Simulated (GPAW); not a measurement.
Crystal: AlP.

```xyz
2
Lattice="0.0000 2.7255 2.7255 2.7255 0.0000 2.7255 2.7255 2.7255 0.0000" Properties=species:S:1:pos:R:3 pbc="T T T"
P     4.0882    4.0882    4.0882
Al    0.0000    0.0000    0.0000
```

Base run:

- Program: GPAW 26.7.0
- Functional: vdW-DF2
- Potentials or basis: GPAW PAW data sets (gpaw-data 1.2.1)
- Cutoff: 600 eV
- Basis: pw
- k mesh: 8 × 8 × 8
- Occupations: fermi-dirac, width 0.05 eV
- Spin: no spin polarisation

Its results: band gap on the k mesh 1.93 eV, indirect (least direct gap 3.51 eV).

Q: The run is repeated on the same cell with these changes: functional from vdW-DF2 to vdW-DF-cx. What comes out?

A: Band gap on the k mesh 1.51 eV, indirect (least direct gap 3.39 eV).

A k mesh can miss the band edges.

Wall times with 2 atoms in the input: vdW-DF-cx single point, 13 s; vdW-DF2 single point, 14 s. They ran on one thread of Arm Neoverse V1. The times give a sense of scale, and aren't a controlled comparison. The hosts were shared with other jobs.
